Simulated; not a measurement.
A plane-wave DFT run (scalar-relativistic PAW potentials unless the input names others): input and command.

```yaml
crystal:
  lattice:
    - [3.0698551894, -3.0944583793, 0.0]
    - [3.0698551894, 3.0944583793, 0.0]
    - [0.0, 0.0, 5.4300925271]
  atoms:
    - { symbol: Cu, position: [0.7901608854, 0.7901608854, 0.5] }
    - { symbol: Cu, position: [0.2098391146, 0.2098391146, 0.5] }
    - { symbol: Cu, position: [0.8123215865, 0.8123215865, 0.0] }
    - { symbol: Cu, position: [0.1876784135, 0.1876784135, 0.0] }
    - { symbol: Cu, position: [0.2770830749, 0.7229169251, 0.2736140215] }
    - { symbol: Cu, position: [0.2770830749, 0.7229169251, 0.7263859785] }
    - { symbol: Cu, position: [0.7229169251, 0.2770830749, 0.7263859785] }
    - { symbol: Cu, position: [0.7229169251, 0.2770830749, 0.2736140215] }
    - { symbol: O, position: [0.5, 0.5, 0.0] }
basis:
  ecutwfc: 500
  ecutrho_ratio: 1
kpoints:
  mp_grid: { grid: [10, 10, 8] }
hamiltonian:
  xc: r2scan
scf:
  occupations: { method: gaussian, width: 0.1 }
  max_iter: 50
output:
  forces: true
  eigenvalues: true
  stress: true
```

```bash
dft run input.yaml --threads 1 --pin off --max-ram 3072MiB --backend cpu --events-out ev --progress --plain --runs-dir out
```

Abridged log:
```
Basis set: ecut = 500 eV, 2603 PW (Γ), exchange–correlation on 96×96×120 points (64 copies of the dense FFT grid, shifted against one another)
Bands: 95, of which v1, the nominal top of the filled ones, is band 79 counted from 1 (78 counted from 0)
Symmetry: 8 space group operations
k-points: 155 of 800
SCF iter   1: F=—  HF=-53624.271706 eV  |F-HF|=—  |Δ(HF+E_count)|=         —  Δρ=5.51e-2  dr2=1.76e0  dr2_τ=2.80e-1  ethr=1.77e-3  ⟨swp⟩=5.0  Hψ=45140  notcnv=0  defer=695
SCF iter   2: F=—  HF=-53626.999965 eV  |F-HF|=—  |Δ(HF+E_count)|=    2.73e0  Δρ=1.45e-1  dr2=1.20e1  dr2_τ=6.36e-2  ethr=1.11e-3  ⟨swp⟩=3.0  Hψ=31145  notcnv=0  defer=1533  recentre
SCF iter   3: F=—  HF=-53623.992631 eV  |F-HF|=—  |Δ(HF+E_count)|=    3.01e0  Δρ=1.90e-2  dr2=2.12e-1  dr2_τ=5.80e-4  ethr=1.11e-3  ⟨swp⟩=3.0  Hψ=31130  notcnv=0  defer=1518
SCF iter   4: F=—  HF=-53623.951297 eV  |F-HF|=—  |Δ(HF+E_count)|=   4.13e-2  Δρ=5.61e-3  dr2=2.06e-2  dr2_τ=2.12e-4  ethr=1.34e-4  ⟨swp⟩=2.0  Hψ=23042  notcnv=0  defer=1533
SCF iter   5: F=—  HF=-53623.947500 eV  |F-HF|=—  |Δ(HF+E_count)|=   3.80e-3  Δρ=5.45e-4  dr2=1.94e-4  dr2_τ=1.25e-5  ethr=1.30e-5  ⟨swp⟩=2.0  Hψ=19403  notcnv=0  defer=1533
SCF iter   6: F=—  HF=-53623.947794 eV  |F-HF|=—  |Δ(HF+E_count)|=   2.94e-4  Δρ=2.10e-4  dr2=2.93e-5  dr2_τ=2.16e-6  ethr=1.23e-7  ⟨swp⟩=2.0  Hψ=20504  notcnv=0  defer=1533
SCF iter   7: F=—  HF=-53623.947896 eV  |F-HF|=—  |Δ(HF+E_count)|=   1.02e-4  Δρ=1.02e-4  dr2=5.65e-6  dr2_τ=6.49e-7  ethr=1.86e-8  ⟨swp⟩=2.0  Hψ=22665  notcnv=0  defer=1533
SCF iter   8: F=—  HF=-53623.947913 eV  |F-HF|=—  |Δ(HF+E_count)|=   1.73e-5  Δρ=8.87e-5  dr2=5.35e-6  dr2_τ=9.09e-8  ethr=3.57e-9  ⟨swp⟩=2.0  Hψ=25482  notcnv=0  defer=1533
SCF iter   9: F=—  HF=-53623.947912 eV  |F-HF|=—  |Δ(HF+E_count)|=   7.82e-7  Δρ=1.32e-5  dr2=1.12e-7  dr2_τ=4.16e-9  ethr=3.39e-9  ⟨swp⟩=2.0  Hψ=19106  notcnv=0  defer=1533
SCF iter  10: F=-53623.947912 eV  HF=-53623.947912 eV  |F-HF|=4.14e-8  |Δ(HF+E_count)|=   1.25e-7  Δρ=8.45e-6  dr2=5.72e-8  dr2_τ=1.76e-9  ethr=6.33e-11  ⟨swp⟩=8.4  Hψ=65815  notcnv=0
SCF 1 converged in 10 iterations: F = -53623.947912 eV  dr2 = 5.72e-8
SCF converged after 10 iterations
Free energy (F): -53623.947912 eV
Harris-Foulkes:  -53623.947912 eV  (|F-HF|=4.14e-8)
Internal energy: -53623.938956 eV  (E = F + TS)
E sigma→0 (E₀):  -53623.943434 eV
Entropy (-TS):   -0.008956 eV (-0.995 meV/atom)
Fermi energy:    15.880029 eV
--- Forces (eV/Å), atoms counted from 1 ---
  atom   1  Cu     0.65427734     0.00000000     0.00000000
  atom   2  Cu    -0.65427734     0.00000000     0.00000000
  atom   3  Cu    -0.16350622     0.00000000     0.00000000
  atom   4  Cu     0.16350622     0.00000000     0.00000000
  atom   5  Cu     0.00000000    -0.02152781    -0.18951265
  atom   6  Cu     0.00000000    -0.02152781     0.18951265
  atom   7  Cu     0.00000000     0.02152781     0.18951265
  atom   8  Cu     0.00000000     0.02152781    -0.18951265
  atom   9  O      0.00000000     0.00000000     0.00000000
--- Stress (GPa, compression-positive) ---
       46.891713       0.000000       0.000000
        0.000000      46.799985       0.000000
        0.000000       0.000000      44.967892
  P = ⅓ Tr σ = 46.2199 GPa (462.199 kbar)
```

Question: What should be changed?

Answer: The fault is a density cutoff too low for products of the waves, which reach up to 4 times the waves' cutoff (basis.ecutrho_ratio: not typed → 1, the first being the value of the sound run). Setting it back cures it. The log, from which this was withheld above, says: «Warning: basis.ecutrho_ratio = 1 (ecutrho = 500 eV) is below the records' recommended 2000 eV» «settings of this run that can trade accuracy for cost: basis.ecutrho_ratio < 4. Do not mix this run's numbers with those of runs without the same settings; the input reference describes each key» The run converged all the same, with an energy at zero smearing 853 meV/atom below the reference's, pressure 46.22 GPa, largest force 0.654 eV/Å, no gap on the mesh, so convergence alone doesn't show that an input is right. A reference run on usual settings, whose relaxation ended at this geometry, converged, and the end of its own relaxation has pressure 0.00 GPa, largest force 0.004 eV/Å, no gap on the mesh.

Time: 4.4 min on 1 thread of Arm Neoverse V2 (shared host), peak memory 1.5 GiB.